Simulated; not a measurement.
SnS (Cmcm) from a database structure (r2SCAN+rVV10 geometry), in the program:

```
CELL_PARAMETERS angstrom
1.85857 -5.69662 0.00000
1.85857 5.69662 0.00000
0.00000 0.00000 5.66484
ATOMIC_POSITIONS crystal
Sn 0.14744 0.85256 0.75000
Sn 0.85256 0.14744 0.25000
S 0.80430 0.19570 0.75000
S 0.19570 0.80430 0.25000
```

G0W0@r2SCAN with 888 empty bands, a screening cutoff of 220 eV and a 6×6×4 mesh (PAW, contour deformation) gives 1.632 eV over the mesh points, from an r2SCAN gap of 0.970 eV; it sums over 908 bands with 885 plane waves in the screening and a wave cutoff of 500 eV. No extrapolation in bands, cutoff or mesh was made for G0W0. Calculated for a static, non-magnetic cell.

Question: Estimate the gap with empty bands 358, screening cutoff 120 eV.

Answer: 1.546 eV (-0.086 eV), from a Kohn-Sham gap of 0.970 eV.

Question: Estimate the gap with starting point PBE, with them a wave cutoff of 420 eV.

Answer: 1.470 eV (-0.162 eV), from a Kohn-Sham gap of 0.791 eV.

Question: Estimate the gap with starting point HSE06, with them a wave cutoff of 420 eV.

Answer: 1.769 eV (+0.137 eV), from a Kohn-Sham gap of 1.370 eV.

No spin-orbit coupling is included; it can move band edges with weight on the heavy atoms by tenths of an eV.

Time and hardware: 4 timed runs behind this (inputs of 4 atoms) took 85 s to 8.1 min of wall time each, on one NVIDIA H100 GPU, with 4 threads of AMD EPYC 7R13 (Zen 3). The hosts were shared, so the times are rough. The program was a development build.
